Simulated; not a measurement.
**What moves the gap on the k mesh of AgCl?**

```yaml
crystal:
  lattice:
    - [0.00000, 2.77315, 2.77315]
    - [2.77315, 0.00000, 2.77315]
    - [2.77315, 2.77315, 0.00000]
  atoms:
    - { symbol: Ag, position: [0.50000, 0.50000, 0.50000] }
    - { symbol: Cl, position: [0.00000, 0.00000, 0.00000] }
```

Atoms are numbered in the order listed.

Conventional cell: a = 5.546 Å, b = 5.546 Å, c = 5.546 Å, α = 90.00°, β = 90.00°, γ = 90.00°. Ag (atom 1) has 6 Cl at 2.77 Å as nearest neighbours. Cl (atom 2) has 6 Ag at 2.77 Å as nearest neighbours.

The cell is COD entry 9011666, as deposited and not checked against the literature; nothing was relaxed.

The calculation used DFT, PBE, all-electron LAPW, scalar-relativistic.

Numerical set-up: a Γ-centred 9×9×9 k mesh, Fermi–Dirac smearing of 0.01 eV, basis error target 0.5 meV/atom, no spin polarisation.

Semilocal functionals give too small gaps.

In this reference run the gap on the k mesh is 0.96 eV. Each change below is made alone, on the same k mesh, with fractional coordinates held unless an atom is moved; x, y and z are the Cartesian axes.

Question: Order the changes by the shift of the gap on the k mesh, most negative first.
A. no relativity
B. functional r2scan
C. spin-orbit coupling on
D. volume scaled by 1.02
E. functional pbesol
F. functional lda

Answer: F (-0.30 eV), E (-0.18 eV), C (-0.04 eV), D (0.00 eV), B (+0.57 eV), A (+0.76 eV).

Time and hardware: 7 timed runs behind this (inputs of 2 atoms) needed 5.7 to 41 s of wall time each (median 6.2 s), on one thread of Arm Neoverse V2 (where recorded). Launch command: `dft run input.yaml --threads 1 --pin off --max-ram 2048MiB --backend cpu --events-out ev --progress --plain --runs-dir out`. Some hosts were shared with other jobs. The program was a development build.
